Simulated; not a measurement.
The system is Fe3Si.

```
Fe Si
1.0
     2.83564    0.00000    0.00000
     0.00000    2.83564    0.00000
     0.00000    0.00000    5.50704
Fe Si
3 1
Direct
  0.50000 0.50000 0.24224
  0.00000 0.00000 0.50000
  0.50000 0.50000 0.75777
  0.00000 0.00000 0.00000
```

Measurements of this composition are mostly on another form, of space group No. 225.

Program: an electronic-structure code. Alike in all runs: task band structure; potentials or basis all-electron LAPW, scalar-relativistic; spin collinear, ferromagnetic start; cell as given; k mesh 9 × 9 × 5; smearing fermi-dirac 0.05 eV; basis error allowed 0.002 eV/atom.

Q: Order these runs on this cell by their pressure, lowest first.
A. level LDA; cutoff (eV) 292
B. level r2SCAN; cutoff (eV) 291
C. level PBEsol; cutoff (eV) 291

A: A (-16.5 GPa), C (-8.9 GPa), B (1.2 GPa).

Cost: 3 timed runs behind this (inputs of 4 atoms) needed 26 to 43 s of wall time each, on 4 threads of Arm Neoverse V2. The hosts were shared with other jobs. The program was a development build.
